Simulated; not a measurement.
# KCl under changes of volume

One of the cells (28.294 Å³/atom); the others are scaled copies at fixed shape and fractional positions:

```xyz
2
Lattice="3.8392 0.0000 0.0000 0.0000 3.8392 0.0000 0.0000 0.0000 3.8392" Properties=species:S:1:pos:R:3 pbc="T T T"
K     0.0000    0.0000    0.0000
Cl    1.9196    1.9196    1.9196
```

Measurements of this composition are mostly on another form, of space group No. 225.

```yaml
Program: an electronic-structure code
Functional: r2SCAN
Potentials_or_basis: all-electron LAPW, scalar-relativistic
Cutoff: 125 eV (chosen from the basis error)
Basis_error_allowed: 0.001 eV/atom
k_mesh: 7 × 7 × 7
Occupations: fermi-dirac, width 0.05 eV
Spin: no spin polarisation
```

```tsv
volume (Å³/atom)	energy over the lowest point (meV/atom)	pressure (GPa)	gap on the mesh (eV)
26.596	0.00	0.2	5.87
27.162	0.24	-0.3	5.76
27.728	2.05	-0.7	5.67
28.294	5.24	-1.1	5.57
28.860	9.66	-1.4	5.49
29.426	15.16	-1.7	5.40
29.991	?	?	?
```

What does the run at 29.991 Å³/atom give?

Energy over the lowest point 21.59 meV/atom; pressure -1.9 GPa; gap on the mesh 5.33 eV.

Worked out: A Birch-Murnaghan fit of order 3 (a polynomial in V^(-2/3)) to the other rows has its minimum at 26.79 Å³/atom with B0 = V·E''(V) = 23 GPa and B' = 4.8. It gives 21.61 meV/atom at 29.991 Å³/atom, against the run's 21.59, and -dE/dV = -2.0 GPa, against -1.9. A straight line through the other rows of the gap, of slope -4.61 eV per unit of ln V, extrapolates to 5.31 eV, against the run's 5.33.

Energies are extrapolated to zero smearing.

Caveats: an odd mesh through Γ misses points on the zone boundary, where band edges often lie.

Cost: 7 timed runs behind this (r2SCAN single point; inputs of 2 atoms) needed 5.5 to 6.1 s of wall time each (median 5.8 s), on one thread of Arm Neoverse V1. Launch command: `dft run input.yaml --threads 1 --pin off --max-ram 3072MiB --backend cpu --events-out ev --progress --plain --runs-dir out`. The hosts were shared with other jobs. The program was a development build.
